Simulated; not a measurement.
## La2Zr2O7, one structure, two calculations

Cell: a computed structure from the Materials Project (it need not be an observed phase), atoms as given.

```cif
data_La2Zr2O7
_symmetry_space_group_name_H-M 'Fd-3m:1'
_symmetry_Int_Tables_number 227
_cell_length_a 10.8070
_cell_length_b 10.8070
_cell_length_c 10.8070
_cell_angle_alpha 90.000
_cell_angle_beta 90.000
_cell_angle_gamma 90.000
loop_
_atom_site_label
_atom_site_type_symbol
_atom_site_symmetry_multiplicity
_atom_site_Wyckoff_symbol
_atom_site_fract_x
_atom_site_fract_y
_atom_site_fract_z
La La 16 c 0.3750 0.3750 0.1250
Zr Zr 16 d 0.3750 0.3750 0.6250
O9 O 8 a 0.7500 0.7500 0.2500
O11 O 48 f 0.2500 0.0431 0.7500
```

One atom of each set is listed; the run and its k-mesh use a cell of 22 atoms with edges of 7.64, 7.64, 7.64 Å.

First run. Computed with an electronic-structure code: DFT, PBE, plane waves and PAW, scalar-relativistic, 420 eV cutoff, Γ-centred 4×4×4 k-points, Fermi–Dirac smearing 0.02 eV.

| site | V_zz (10²¹ V/m²) | η |
| --- | --- | --- |
| La | -15.73 | 0.00 |
| Zr | 11.42 | 0.00 |
| O11 | 1.87 | 0.93 |

Second run. The same atoms and settings, except that the functional is r2SCAN and the cutoff is 500 eV.

Question: What does the second run give?

Answer: 

```tsv
site	V_zz	η	change of V_zz
La	-15.80	0.00	-0.07
Zr	11.52	0.00	+0.10
O11	1.96	0.90	+0.09
```

The largest change of V_zz is on Zr, from 11.42 to 11.52. In per cent, |V_zz| changes by 0 on La, +1 on Zr, +4 on O (all sites that start above 0.5). Sites without a gradient aren't listed.

Without spin–orbit coupling (the program notes it for La and Zr) the gradients can shift by some per cent, and by up to a factor of two, as the program warns.

Time and hardware: of two timed runs behind this (inputs of 22 atoms), the shorter took 32 s of wall time and the longer 62 s, on one thread of Intel Xeon Platinum 8259CL (Skylake/Cascade Lake). Launch command: `dft run input.yaml --threads 1 --pin off --max-ram 2560MiB --backend cpu --events-out ev --progress --plain --runs-dir out`. The hosts were shared, so the times are rough. The program was a development build.
